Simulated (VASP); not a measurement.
Wanted: the native input for a VASP 6.6.1 run.

* Task: single point
* Functional: r2SCAN
* Potentials or basis: VASP PAW PBE potentials, release 64 (Hf_pv, Os)
* Cutoff: 520 eV
* k mesh: 14 × 14 × 14
* Occupations: gaussian, width 0.15 eV
* Spin: no spin polarisation
* Dipole correction: no
* Further INCAR settings: ALGO = Normal; EDIFF = 1e-06; NBANDS = 16

HfOs:

```
Hf Os
1.0
     3.23900    0.00000    0.00000
     0.00000    3.23900    0.00000
     0.00000    0.00000    3.23900
Hf Os
1 1
Direct
  0.00000 0.00000 0.00000
  0.50000 0.50000 0.50000
```

The input as run:

POSCAR

```
HfOs
1.0
    3.2390000000      0.0000000000      0.0000000000
    0.0000000000      3.2390000000      0.0000000000
    0.0000000000      0.0000000000      3.2390000000
Hf Os
1 1
Direct
    0.0000000000      0.0000000000      0.0000000000
    0.5000000000      0.5000000000      0.5000000000
```

INCAR.step1

```
PREC = Accurate ; ENCUT = 520
ISMEAR = 0 ; SIGMA = 0.15
LREAL = F ; LASPH = T
NELM = 100 ; NBANDS = 16
GGA = PE ; ALGO = Normal
EDIFF = 1E-4 ; LWAVE = T
LCHARG = F
```

INCAR.step2

```
PREC = Accurate ; ENCUT = 520
EDIFF = 1E-6 ; ISMEAR = 0
SIGMA = 0.15 ; LREAL = F
LASPH = T ; NELM = 100
ALGO = Normal ; ISIF = 2
LWAVE = F ; LCHARG = F
METAGGA = R2SCAN ; LMIXTAU = T
NBANDS = 16 ; ISTART = 1
```

KPOINTS

```
regular mesh
0
Gamma
  14 14 14
```

Potentials or basis: VASP PAW PBE potentials, release 64 (Hf_pv, Os).

Run with:

```bash
$ cat potpaw_PBE.64/Hf_pv/POTCAR potpaw_PBE.64/Os/POTCAR > POTCAR
$ cp INCAR.step1 INCAR
$ mpirun -np 1 vasp_std > vasp.out
$ cp INCAR.step2 INCAR
$ mpirun -np 1 vasp_std > vasp.out
```

It gave:

```
Pressure               : 0.0 GPa
Band gap on the k mesh : none (metal or under the smearing width)
```

Caveat: the PAW data sets were made with another functional, which shifts forces and pressure a little.

It took 2.9 min on 1 thread of Intel(R) Xeon(R) Platinum 8375C CPU @ 2.90GHz (Ice Lake) (shared host), peak memory 0.2 GiB.
